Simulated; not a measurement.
YCuO₂ (R-3m)

The calculation used an electronic-structure code, DFT PBE, scalar-relativistic, plane waves, PAW.

Plane waves to 420 eV, a k mesh through Γ of 9×9×9 on the computed 4-atom cell and Gaussian smearing (0.02 eV); no spin polarisation.

The structure is relaxed at this level of theory with its symmetry kept. Whether it is the stable form of this composition wasn't checked.

```cif
data_structure
_symmetry_space_group_name_H-M 'R-3m:H'
_symmetry_Int_Tables_number 166
_cell_length_a 3.5552
_cell_length_b 3.5552
_cell_length_c 17.1241
_cell_angle_alpha 90.000
_cell_angle_beta 90.000
_cell_angle_gamma 120.000
_cell_volume 187.44
loop_
_atom_site_label
_atom_site_type_symbol
_atom_site_symmetry_multiplicity
_atom_site_Wyckoff_symbol
_atom_site_fract_x
_atom_site_fract_y
_atom_site_fract_z
_atom_site_occupancy
Y1 Y 3 b 0.66667 0.33333 0.83333 1
Cu1 Cu 3 a 0.00000 0.00000 0.00000 1
O1 O 6 c 0.33333 0.66667 0.77337 1
```

(1) Formation energy from the elements' standard states (uncorrected)?

(2) Kohn–Sham band gap?

(3) Löwdin character of the top 1 eV of the valence band?

(4) Löwdin character of the lowest 1 eV of the conduction band?

(5) Electron masses at the edge by Cartesian direction of the standard setting (m_e; degenerate bands sorted by energy; no spin-orbit coupling)?

(6) Hole masses at the edge by Cartesian direction of the standard setting (m_e; degenerate bands sorted by energy; no spin-orbit coupling)?

(7) Bulk modulus?

(8) Its pressure derivative?

(9) Electronic dielectric constant xx, yy, zz of the standard setting (independent particles)?

(10) Bader charges (e)?

An odd mesh misses points on the zone edge, so a gap read on it can be too wide.

A ferromagnetic start lost its moments in a first run, so spin was left out; other magnetic orders weren't tried.

## Answers

(1) -2.384 eV/atom.

(2) 2.66 eV, indirect from T to Γ (the valley at L lies within 0.03 eV, so the order isn't resolved).

(3) Cu 3d 81 %, O 2p 13 %.

(4) Y 4d 25 %, Cu 4s 14 %, O 2p 13 %, Cu 3d 11 %, Y 5s 8 %, unprojected 24 %.

(5) x: 0.95; y: 0.95; z: 0.50.

(6) x: 5.4, 2.0; y: 5.4, 2.0; z: 0.94, 0.94.

(7) 113 GPa.

(8) 4.1.

(9) 5.4, 5.4, 4.7.

(10) Y (1 in the cell) 2.18, Cu (1 in the cell) 0.51, O (2 in the cell) -1.34.

Run times: 15 of the runs behind this took 5.4 s to 4.9 min of wall time each (median 39 s), on one thread (processor not recorded). For example: PBE fixed-volume relaxation (7 runs), 35 to 45 s each; PBE single point, 57 s; PBE cell relaxation, 66 s. This isn't a like-for-like benchmark. The program was a development build.
